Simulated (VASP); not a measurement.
A run of VASP 6.6.1 is set up as follows.

INCAR

```
SYSTEM = ZrS2
PREC     = Accurate       ! precision mode
ENCUT    = 520            ! plane-wave cutoff, eV
EDIFF    = 1E-6           ! SCF threshold, eV
ISMEAR   = 0              ! smearing method
SIGMA    = 0.05           ! smearing width, eV
LREAL    = .FALSE.        ! projectors in reciprocal space
LASPH    = .TRUE.         ! aspherical terms in the spheres
NELM     = 100            ! most SCF steps
ALGO     = Fast           ! electronic algorithm
ISIF     = 2              ! what is computed and relaxed
LWAVE    = .FALSE.        ! write WAVECAR
LCHARG   = .FALSE.        ! write CHGCAR
GGA      = PS             ! functional
NBANDS   = 19             ! bands
```

Contents of KPOINTS:

```
Automatic mesh
0
G
  9 9 6
  0 0 0
```

Contents of POSCAR:

```
ZrS2
1.0
    3.6278318689      0.0000000000      0.0000000000
   -1.8139159344      3.1417945591      0.0000000000
    0.0000000000      0.0000000000      5.8856979426
Zr S
1 2
Direct
    0.0000000000      0.0000000000      0.0000000000
    0.2842942542      0.5685885085      0.2105046427
    0.6176275876      0.2352551752      0.7168737431
```

Potentials or basis: VASP PAW PBE potentials, release 64 (Zr_sv, S).

Run with:

```bash
$ cat potpaw_PBE.64/Zr_sv/POTCAR potpaw_PBE.64/S/POTCAR > POTCAR
$ mpirun -np 1 vasp_std > vasp.out
```

(1) What does it give for the pressure?

(2) Predict the largest force.

(3) Estimate the band gap on the k mesh.

## Answers

(1) 5.5 GPa.

(2) 5.743 eV/Å.

(3) 0.64 eV, indirect (least direct gap 1.45 eV).

Caveat: the PAW data sets were made with another functional, which shifts forces and pressure a little; an odd mesh through Γ misses points on the zone boundary, where band edges often lie; this functional lacks dispersion, which binds the layers, so the pressure and a relaxed spacing across them are unreliable.

The PBEsol single point behind this (3 atoms in its input) needed 2.5 min of wall time on one MPI rank of Intel Xeon Platinum 8488C (Sapphire Rapids). The host was shared with other jobs, which can slow a run.
